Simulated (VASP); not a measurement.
## HfTe2: relaxation of cell and atoms with PBE+D3(BJ)

HfTe2:

```
Hf Te
1.0
     3.99240    0.00000    0.00000
    -1.99620    3.45752    0.00000
     0.00000    0.00000    7.03236
Hf Te
1 2
Direct
  0.00000 0.00000 0.00000
  0.33333 0.66667 0.24730
  0.66667 0.33333 0.75270
```

The cell is a database's computed one.

- Program: VASP 6.6.1
- Task: relaxation of cell and atoms
- Functional: PBE
- Dispersion: D3(BJ)
- Potentials or basis: VASP PAW PBE potentials, release 64 (Hf_pv, Te)
- Cutoff: 600 eV
- k mesh: 12 × 12 × 5
- Occupations: methfessel-paxton, width 0.1 eV
- Spin: no spin polarisation
- Further INCAR settings: ALGO = Normal; EDIFF = 1e-06; IBRION = 2; EDIFFG = -0.01; NSW = 90; ISIF = 3

```yaml
Relaxed_volume: 28.53 Å³/atom
Relaxed_cell: a = 3.883 Å, b = 3.883 Å, c = 6.555 Å, α = 90.00°, β = 90.00°, γ = 120.00°
Space_group_after_relaxing_to_0.05_Å: P-3m1 (No. 164)
Energy_gained_by_relaxing: 33.2 meV/atom
Ionic_steps: 17
Pressure_after_relaxing: 0.0 GPa
Largest_force_after_relaxing: 0.007 eV/Å
Band_gap_on_the_k_mesh: none (metal or under the smearing width)
Dispersion_energy_per_atom: -0.459 eV
```

Forces in eV/Å, atoms in the order of the input:
```
Hf   0.000  0.000  0.000
Te   0.000  0.000 -0.007
Te   0.000  0.000  0.007
```

Step by step:
```csv
step,energy change (eV),largest force (eV/Å),pressure (GPa),volume (Å³)
1,0.0000,0.1907,-1.47,97.07
2,-0.0191,0.5552,0.79,92.96
3,-0.0196,0.5019,0.46,93.52
4,-0.0412,0.3516,0.20,92.24
5,-0.0538,0.0479,-0.22,89.99
6,-0.0544,0.1142,-0.15,90.44
7,-0.0661,0.1179,-0.08,89.49
8,-0.0918,0.1188,0.28,86.65
9,-0.0410,0.0604,2.24,80.88
10,-0.0951,0.1777,0.75,85.58
11,-0.0959,0.1552,0.99,84.53
12,-0.0969,0.1116,-0.22,85.07
13,-0.0985,0.0043,0.31,84.83
14,-0.0992,0.0069,0.16,85.14
15,-0.0995,0.0230,-0.03,85.57
16,-0.0995,0.0235,-0.04,85.58
17,-0.0995,0.0067,0.03,85.60
```

Final structure:
```xyz
3
Lattice="3.8833 0.0000 0.0000 -1.9416 3.3630 0.0000 0.0000 0.0000 6.5549" Properties=species:S:1:pos:R:3 pbc="T T T"
Hf    0.0000    0.0000    0.0000
Te    0.0000    2.2420    1.7919
Te    1.9416    1.1210    4.7631
```

Levels at points of the mesh, in eV from the Fermi level:
```
           k point  band 8  band 9  band 10  band 11  band 12  band 13  band 14  band 15
(0.00, 0.00, 0.00)   -2.05    0.32     0.57     0.57     0.68     1.00     1.00     3.75
(0.50, 0.00, 0.00)   -2.86   -2.80    -2.07    -1.39    -0.01     2.66     2.77     3.31
```

Run time: 6.8 min on 4 MPI ranks on AMD EPYC 7R13 Processor (Zen 3), with other jobs on the host, peak memory 0.38 GiB a rank.

Spin-orbit coupling is left out, which matters for the levels of Hf, Te.
